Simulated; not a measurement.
**Ta on a Hf site in HfSiO4**

All numbers are calculated (PBE, collinear spin where a state has unpaired electrons to hold, no spin-orbit coupling; PAW set soft_2, 420 eV, k-mesh 2×2×2), not measured.

The relaxed host crystal (Kohn–Sham gap 5.31 eV over the whole zone):

```xyz
12
Lattice="-3.3225 3.3225 3.0075 3.3225 -3.3225 3.0075 3.3225 3.3225 -3.0075" Properties=species:S:1:pos:R:3 pbc="T T T"
Hf    0.0000    0.0000    0.0000
Hf    0.0000    3.3225    1.5037
Si    3.3225    0.0000    1.5037
Si    0.0000    0.0000    3.0075
O     3.3225    2.0984   -1.0891
O     4.5465    0.0000    0.4147
O     2.0984    0.0000    0.4147
O     0.0000    1.2241    1.9184
O     2.0984    3.3225    1.0891
O     3.3225    1.2241    2.5928
O     3.3225   -1.2241    2.5928
O     1.2241    0.0000    4.0965
```

Supercell of 36 atoms, rows of the matrix [[-1,0,-1],[0,1,1],[2,1,0]] times the cell vectors; Ta on a Hf site at (0.000, 0.000, 0.000) in fractions of the cell above. Atoms are relaxed at the host's cell; charged cells sit in a uniform background. The cell loses 1 of its 6 Hf, so this is a heavily doped crystal.

The defect was relaxed in the charges +1, 0. Distances from the Ta atom (Å), by shell of the perfect crystal:

| shell | perfect crystal | state A | state B |
| --- | --- | --- | --- |
| 4 O | 2.14 | 2.11 | 2.14 |
| 4 O | 2.28 | 2.18 | 2.23 |
| 2 Si | 3.01 | 2.99 | 2.99 |

| state | moment of the cell (μB) | moment on Ta (μB) | gap of the cell on the mesh (eV) | carriers |
| --- | --- | --- | --- | --- |
| A | 0.00 | 0.00 | 3.39 | none in the bands |
| B | 1.00 | 0.47 | 0.75 | none in the bands |

On this mesh the host's own supercell has a gap of 5.32 eV.

Problem. Which state has which charge?

Solution. A has charge +1; B has charge 0.

Problem. Where are the charge-transition levels, and which charge is stable?

Solution. Charge-transition levels, with point-charge and potential-alignment terms: (+1/0) lies 3.54 eV above the valence band top. Lowest charge for a Fermi level at the valence band top: +1, at mid gap: +1, at the conduction band bottom: 0 (among the charges +1, 0). With the Fermi level at the valence band top the state +1 costs 0.36 eV, and 3.01 eV with the Fermi level at mid gap, which lies 2.65 eV above the valence band top; atoms are taken from and to the elements' standard states.

Formation energy of the neutral defect: 3.90 eV, taking atoms from and to the elements' standard states (no corrections for gases), so it belongs to those chemical potentials alone.

Relaxed cell at charge 0:

```
HfSiO4 Ta_Hf charge 0
1.0
     0.0000   -6.6449    0.0000
     6.6449    0.0000    0.0000
    -3.3225    3.3225    9.0224
Ta Hf Si O
1 5 6 24
Direct
  0.0000 0.0000 0.0000
  0.6667 0.6667 0.3333
  0.3333 0.3333 0.6667
  0.5817 0.0817 0.1635
  0.2500 0.7500 0.5000
  0.9183 0.4183 0.8365
  0.0836 0.5836 0.1671
  0.7500 0.2500 0.5000
  0.4164 0.9164 0.8329
  0.1658 0.1658 0.3316
  0.8342 0.8342 0.6684
  0.5000 0.5000 0.0000
  0.6234 0.4396 0.8791
  0.2850 0.1038 0.2075
  0.9578 0.7739 0.5478
  0.0232 0.7068 0.0465
  0.6894 0.3731 0.3788
  0.3558 0.0400 0.7116
  0.0232 0.3397 0.0465
  0.6894 0.0056 0.3788
  0.3558 0.6716 0.7116
  0.9225 0.1038 0.2075
  0.5900 0.7739 0.5478
  0.2557 0.4396 0.8791
  0.5604 0.3766 0.1209
  0.2261 0.0422 0.4522
  0.8962 0.7150 0.7925
  0.9600 0.6442 0.2884
  0.6269 0.3106 0.6212
  0.2932 0.9768 0.9535
  0.3284 0.6442 0.2884
  0.9944 0.3106 0.6212
  0.6603 0.9768 0.9535
  0.2261 0.4100 0.4522
  0.8962 0.0775 0.7925
  0.5604 0.7443 0.1209
```

Caveats: semilocal functionals make gaps too small, which shifts levels too; small supercell, so energies and levels can be off by tenths of an eV; the atoms kept the symmetry of the start, so a distorted state could lie lower.

Run times: 7 of the runs behind this took 4 to 95 s of wall time each (median 13 s), on 8 threads of Arm Neoverse V1. Among them: PBE single point (36 atoms), 4 s; PBE cell relaxation (2 runs, 12 atoms), 6.5 to 13 s each; PBE relaxation (2 runs, 36 atoms), 20 to 53 s each; PBE phonon run, 95 s. Launch command: `dft run input.yaml --threads 8 --pin off --max-ram 16384MiB --backend cpu --events-out ev --progress --plain --runs-dir out`. Each time covers all that its run computed. The machines were shared, and the program was a development build.
